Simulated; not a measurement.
# AlRh (Pm-3m): notebook, part 2 of 2

### Step 4. Relaxation of cell and atoms, PBE+D3(BJ)-ATM

File input.yaml:

```yaml
crystal:
  lattice:
    - [2.97732247, 0.0, 0.0]
    - [0.0, 2.97732247, 0.0]
    - [0.0, 0.0, 2.97732247]
  atoms:
    - { symbol: Rh, position: [0.5, 0.5, 0.5] }
    - { symbol: Al, position: [0.0, 0.0, 0.0] }
hamiltonian:
  xc: pbe
  pseudopotentials: { kind: paw }
  dispersion: d3bjatm
kpoints:
  mp_grid: { grid: [9, 9, 9] }
scf:
  occupations: { method: fermi_dirac, width: 0.05 }
output:
  forces: true
  stress: true
  eigenvalues: true
  write_density: true
  write_potential: true
  elf: true
  volumetric_format: npy
relax:
  f_tol: 0.01
  max_steps: 40
  cell: { stress_tol: 0.05 }
```

On the command line:

```sh
$ dft run input.yaml --threads 2 --pin off --max-ram 5632MiB --backend cpu --events-out ev --progress --plain --runs-dir out
```

Wall time 2.6 s (2 threads of Arm Neoverse V2, shared host); peak memory 0.28 GiB.

It converged, with:

* Free energy: -6943.5033 eV
* Relaxed volume: 13.16 Å³/atom
* Relaxed cell: a = 2.974 Å, b = 2.974 Å, c = 2.974 Å, α = 90.00°, β = 90.00°, γ = 90.00°
* Space group after relaxing (to 0.05 Å): Pm-3m (No. 221)
* Energy gained by relaxing: 0.1 meV/atom
* Ionic steps: 4
* Pressure after relaxing: 0.0 GPa
* Band gap on the k mesh: none (metal or under the smearing width)

The path:
| step | energy change (eV) | largest force (eV/Å) | volume (Å³) |
| --- | --- | --- | --- |
| 1 | 0.0000 | 0.0000 | 26.39 |
| 2 | -0.0002 | 0.0000 | 26.30 |
| 3 | -0.0002 | 0.0000 | 26.32 |
| 4 | -0.0002 | 0.0000 | 26.32 |

Final structure:
```xyz
2
Lattice="2.9745 0.0000 0.0000 0.0000 2.9745 0.0000 0.0000 0.0000 2.9745" Properties=species:S:1:pos:R:3 pbc="T T T"
Rh    1.4872    1.4872    1.4872
Al    0.0000    0.0000    0.0000
```

Levels at points of the mesh, in eV from the Fermi level:
| k point | band 8 | band 9 | band 10 | band 11 | band 12 | band 13 |
| --- | --- | --- | --- | --- | --- | --- |
| (0.00, 0.00, 0.00) | -1.66 | -1.66 | -1.66 | 5.13 | 5.13 | 5.13 |

Caveat: the plane-wave basis is chosen anew once the cell has moved, so the energies of steps on either side of that aren't comparable; pairwise dispersion overbinds metals, which lowers pressure and volume.

### Step 5. Relaxation of cell and atoms, PBE+D4

Edit input.yaml of step 4 so:

```diff
@@ -11,3 +11,3 @@
   pseudopotentials: { kind: paw }
-  dispersion: d3bjatm
+  dispersion: d4
 kpoints:
```

Potentials or basis: built-in PAW.

On the command line:

```sh
$ dft run input.yaml --threads 2 --pin off --max-ram 5632MiB --backend cpu --events-out ev --progress --plain --runs-dir out
```

The log of the run:

```text
Warning: RAYON_NUM_THREADS=2 ignored (pool sized by the plan → 2); use --threads N
Engine: dft, aarch64-unknown-linux-gnu
Pseudopotentials: kind: paw
Pseudopotential: Rh, paw, valence charge 17, recommended cutoff 420 eV (normal), Rh.paw
Pseudopotential: Al, paw, valence charge 3, recommended cutoff 420 eV (normal), Al.paw
Functional definition: PBE
  parameter kappa = 0.804
  parameter beta = 0.06672455060314922
  exchange = pbe_x(kappa = kappa, mu = beta*pi^2/3)
  correlation = pbe_c(beta = beta)
Crystal: 2 atoms, lattice volume = 26.392 Å³
Basis set: ecut = 420 eV, 485 PW (Γ), exchange–correlation on 40×40×40 points (8 copies of the dense FFT grid, shifted against one another)
Bands: 14, of which v1, the nominal top of the filled ones, is band 10 counted from 1 (9 counted from 0)
Symmetry: 48 space group operations
Space group: Pm-3m (ITA 221), of the structure as read, at distance tolerance 3.0e-5 Å
[... 87 lines left out ...]
  atom   1  Rh     0.00000000     0.00000000    -0.00000000
  atom   2  Al    -0.00000000     0.00000000     0.00000000
  max |Σ_I F_I| component: 2.30e-29 eV/Å
--- Stress (GPa, compression-positive) ---
       -0.010350      -0.000000      -0.000000
       -0.000000      -0.010350       0.000000
       -0.000000       0.000000      -0.010350
  P = ⅓ Tr σ = -0.0103 GPa (-0.103 kbar)
--- Band table (eV; the first three rows and the last of 35) ---
  k-point 0: bands = ["-61.5386", "-29.4063", "-29.4063", "-29.4063", "6.4222", "12.2976", "12.2976", "15.6076", "15.6076", "15.6076", "22.4434", "22.4434", "22.4434", "26.9176"]
  k-point 1: bands = ["-61.5374", "-29.4246", "-29.4049", "-29.4049", "6.6575", "12.3716", "12.3754", "15.3793", "15.3793", "15.6319", "21.2631", "22.8624", "22.8624", "26.5169"]
  k-point 2: bands = ["-61.5341", "-29.4707", "-29.4011", "-29.4011", "7.3399", "12.4658", "12.5682", "14.8769", "14.8769", "15.6942", "19.3971", "23.9380", "23.9380", "25.5840"]
  k-point 34: bands = ["-61.5074", "-29.5235", "-29.5232", "-29.5232", "11.2689", "11.4721", "11.4721", "16.5619", "16.5619", "19.0325", "19.5490", "20.4136", "20.4136", "24.3764"]
--- Relaxed structure (3 steps of the walk, 3 accepted, 1 SCFs on fresh bases) ---
  F+E_penalty+E_count = -6943.80628347 eV   max|allowed force component| = 1.162e-29 eV/Å   (the final SCF, on the basis selected at the relaxed cell)
  cell:  # Å, volume = 26.1037 Å³
    - [2.9664305567572593, 0.0, 2.5679065925163143e-34]
    - [0.0, 2.9664305567572593, -3.209883240645393e-35]
    - [1.2839532962581572e-34, -3.209883240645393e-35, 2.9664305567572593]
  atoms:
    - { symbol: Rh, position: [0.5, 0.5, 0.5] }
    - { symbol: Al, position: [1.0781107095332586e-35, -5.0536439510175845e-37, -2.021457580376392e-36] }
```

rho_z.tsv:

```text
# z_ang	rho[e/angstrom^3]
# format = dft-planar-average/11
# lattice	2.966430557	0.000000000	0.000000000
# lattice	0.000000000	2.966430557	-0.000000000
# lattice	0.000000000	-0.000000000	2.966430557
# sites	2
# site	45	1.483215278	1.483215278	1.483215278
# site	13	0.000000000	-0.000000000	-0.000000000
0.000000	2.104527e-1
0.148322	2.167203e-1
0.296643	2.361871e-1
0.444965	2.754059e-1
0.593286	3.471084e-1
0.741608	4.909756e-1
[... 12 lines left out ...]
2.669788	2.361871e-1
2.818109	2.167203e-1
```

v_z.tsv:

```text
# z_ang	v_es[eV]	v_tot[eV]
# format = dft-planar-average/11
# xc	pbe
# density_cutoff_ev	1680
# datasets	Rh=:simpson_from_first_knot:soft	Al=:simpson_from_first_knot:soft
# lattice	2.966430557	0.000000000	0.000000000
# lattice	0.000000000	2.966430557	-0.000000000
# lattice	0.000000000	-0.000000000	2.966430557
# sites	2
# site	45	1.483215278	1.483215278	1.483215278
# site	13	0.000000000	-0.000000000	-0.000000000
0.000000	1.154916e1	2.859144e-1
0.148322	1.147151e1	2.432604e-1
0.296643	1.123786e1	1.269766e-1
0.444965	1.091639e1	-8.876510e-2
0.593286	1.034333e1	-8.347440e-1
0.741608	9.044411e0	-2.808608e0
[... 12 lines left out ...]
2.669788	1.123786e1	1.269766e-1
2.818109	1.147151e1	2.432604e-1
```

Wall time 2.5 s (2 threads of Arm Neoverse V2, shared host); peak memory 0.28 GiB.

What came out:

```yaml
Free_energy: -6943.8063 eV
Relaxed_volume: 13.05 Å³/atom
Relaxed_cell: a = 2.966 Å, b = 2.966 Å, c = 2.966 Å, α = 90.00°, β = 90.00°, γ = 90.00°
Space_group_after_relaxing_to_0.05_Å: Pm-3m (No. 221)
Energy_gained_by_relaxing: 1.1 meV/atom
Ionic_steps: 4
Pressure_after_relaxing: 0.0 GPa
Band_gap_on_the_k_mesh: none (metal or under the smearing width)
```

Step by step:
| step | energy change (eV) | largest force (eV/Å) | volume (Å³) |
| --- | --- | --- | --- |
| 1 | 0.0000 | 0.0000 | 26.39 |
| 2 | -0.0022 | 0.0000 | 26.05 |
| 3 | -0.0023 | 0.0000 | 26.10 |
| 4 | -0.0021 | 0.0000 | 26.10 |

Final structure:
```yaml
crystal:
  lattice:
    - [2.96643, 0.00000, 0.00000]
    - [0.00000, 2.96643, 0.00000]
    - [0.00000, 0.00000, 2.96643]
  atoms:
    - { symbol: Rh, position: [0.50000, 0.50000, 0.50000] }
    - { symbol: Al, position: [0.00000, 0.00000, 0.00000] }
```

Levels at points of the mesh, in eV from the Fermi level:
```tsv
k point	band 6	band 7	band 8	band 9	band 10	band 11	band 12	band 13	band 14
(0.00, 0.00, 0.00)	-4.99	-4.99	-1.68	-1.68	-1.68	5.16	5.16	5.16	9.63
```

Caveat: the plane-wave basis is chosen anew once the cell has moved, so the energies of steps on either side of that aren't comparable; pairwise dispersion overbinds metals, which lowers pressure and volume.

### Step 6. Overview

```csv
level,gap on the mesh (eV),pressure (GPa),relaxed volume (Å³/atom)
PBE,none,0.0,13.51
PBE+D3(BJ),none,0.0,13.07
PBE+D3(BJ)-ATM,none,0.0,13.16
PBE+D4,none,0.0,13.05
```

Alike in all rows: task relaxation of cell and atoms; potentials or basis built-in PAW; no spin polarisation; cell relaxed; k mesh 9 × 9 × 9; cutoff (eV) 420; smearing fermi-dirac 0.05 eV.

Caveats: the plane-wave basis is chosen anew once the cell has moved, so the energies of steps on either side of that aren't comparable; pairwise dispersion overbinds metals, which lowers pressure and volume (some runs).

Absolute energies hang on the potentials; compare differences alone.
